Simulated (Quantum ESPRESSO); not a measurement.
An input for Quantum ESPRESSO 7.5 (LaSb):

File pw.in:

```
&CONTROL
  calculation = 'scf'
  prefix = 'pwscf'
  outdir = './tmp'
  pseudo_dir = './pseudo'
  tprnfor = .true.
  tstress = .true.
  disk_io = 'low'
/
&SYSTEM
  ibrav = 0
  nat = 2
  ntyp = 2
  ecutwfc = 45
  ecutrho = 360
  nbnd = 23
  occupations = 'smearing'
  smearing = 'gaussian'
  degauss = 0.01469973
/
&ELECTRONS
  conv_thr = 4d-10
  electron_maxstep = 120
  mixing_beta = 0.3
/
ATOMIC_SPECIES
La   138.9055 la_lda_v1.uspp.F.UPF
Sb   121.7600 sb_lda_v1.4.uspp.F.UPF
CELL_PARAMETERS angstrom
   0.0000000000    3.2450000000    3.2450000000
   3.2450000000    0.0000000000    3.2450000000
   3.2450000000    3.2450000000    0.0000000000
ATOMIC_POSITIONS crystal
La     0.0000000000    0.0000000000    0.0000000000
Sb     0.5000000000    0.5000000000    0.5000000000
K_POINTS automatic
6 6 6 0 0 0
HUBBARD {atomic}
U La-4f 0.0001
```

Potentials or basis: GBRV 1.5 LDA.

Launch:

```console
$ OMP_NUM_THREADS=1 pw.x -in pw.in > pw.out
```

**Question.** Does this run start?

**Answer.** The run stopped without a result. It printed:

pw.out:

```text
This program is part of the open-source Quantum ESPRESSO suite
     for quantum simulation of materials; please cite
         "P. Giannozzi et al., J. Phys.:Condens. Matter 21 395502 (2009);
         "P. Giannozzi et al., J. Phys.:Condens. Matter 29 465901 (2017);
         "P. Giannozzi et al., J. Chem. Phys. 152 154105 (2020);
     in publications or presentations arising from this work. More details at

     Message from routine setup:
     using ibrav=0 with symmetry is DISCOURAGED, use correct ibrav instead

 %%%%%%%%%%%%%%%%%%%%%%%%%%%%%%%%%%%%%%%%%%%%%%%%%%%%%%%%%%%%%%%%%%%%%%%%%%%%%%
     Error in routine offset_atom_wfc (1):
     Hubbard manifold with zero occupations is not allowed
 %%%%%%%%%%%%%%%%%%%%%%%%%%%%%%%%%%%%%%%%%%%%%%%%%%%%%%%%%%%%%%%%%%%%%%%%%%%%%%

     stopping ...
```

Run time: the Quantum ESPRESSO run behind this (2 atoms in its input) lasted 0.31 s of wall time on one thread of AMD EPYC 7R43 (Zen 3). The host was shared with other jobs.
